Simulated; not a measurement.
Runs of the program on ZrS. The structure is cubic, space group Fm-3m (No. 225). The conventional cell has a = 5.250 Å, b = 5.250 Å, c = 5.250 Å, α = 90.00°, β = 90.00°, γ = 90.00°. Zr (site symmetry m-3m) has 6 S at 2.62 Å as nearest neighbours. S (site symmetry m-3m) has 6 Zr at 2.62 Å as nearest neighbours.

| task | level | cell | k mesh | smearing | atoms under strain | gap on the mesh (eV) | pressure (GPa) | relaxed volume (Å³/atom) |
| --- | --- | --- | --- | --- | --- | --- | --- | --- |
| elastic constants | LDA | as given | 7 × 7 × 7 | fermi-dirac 0.05 eV | relaxed | none | -9.0 | - |
| relaxation of cell and atoms | BLYP+D3(BJ) | relaxed | 9 × 9 × 9 | fermi-dirac 0.05 eV | - | none | 0.0 | 17.37 |
| relaxation of cell and atoms | RPBE+D4 | relaxed | 9 × 9 × 9 | fermi-dirac 0.05 eV | - | - | 0.0 | (a) |
| relaxation of cell and atoms | revPBE+D4 | relaxed | 9 × 9 × 9 | fermi-dirac 0.05 eV | - | none | 0.0 | 17.32 |
| relaxation of cell and atoms | BLYP+D4 | relaxed | 9 × 9 × 9 | fermi-dirac 0.05 eV | - | - | 0.0 | (b) |
| relaxation of cell and atoms | revPBE+D3(BJ) | relaxed | 9 × 9 × 9 | fermi-dirac 0.05 eV | - | - | 0.0 | 16.92 |
| single point | PBE | as given | 9 × 9 × 9 | gaussian 0.03 eV | - | none | -1.7 | - |
| single point | PBE | as given | 9 × 9 × 9 | gaussian 0.029 eV | - | none | -1.7 | - |

Alike in all rows: potentials or basis built-in PAW; no spin polarisation; cutoff (eV) 420.

Q: Fill in the values left out.

A: (a) 17.34; (b) 18.00.

Caveats: the PAW data sets come from PBE, with cores solved anew for the run's functional, which leaves a small shift of forces and pressure (some runs); the plane-wave basis is chosen anew once the cell has moved, so the energies of steps on either side of that aren't comparable (some runs); pairwise dispersion overbinds metals, which lowers pressure and volume (some runs); the cell is more than 3 GPa from zero pressure, which shifts response properties (some runs); elastic constants of metals need much finer meshes, so these are rough (some runs).

A k mesh can miss the band edges, and the runs leave out spin-orbit coupling on Zr.

A gap of «none» marks a metal or a gap under the smearing width.

Wall time of the runs with 2 atoms in the input: PBE single point (2 runs), 0.76 to 0.91 s each; BLYP+D4 cell relaxation, 2.7 s; BLYP+D3(BJ) cell relaxation, 3.4 s; revPBE+D3(BJ) cell relaxation, 3.4 s; revPBE+D4 cell relaxation, 3.6 s; RPBE+D4 cell relaxation, 3.7 s; LDA elastic-constant run, 3.9 s. They ran on 2 threads of Intel Xeon 6975P-C (Granite Rapids). Launch command: `dft run input.yaml --threads 2 --pin off --max-ram 5632MiB --backend cpu --events-out ev --progress --plain --runs-dir out`. The times give a sense of scale, and aren't a controlled comparison. The hosts were shared, and the program was a development build.
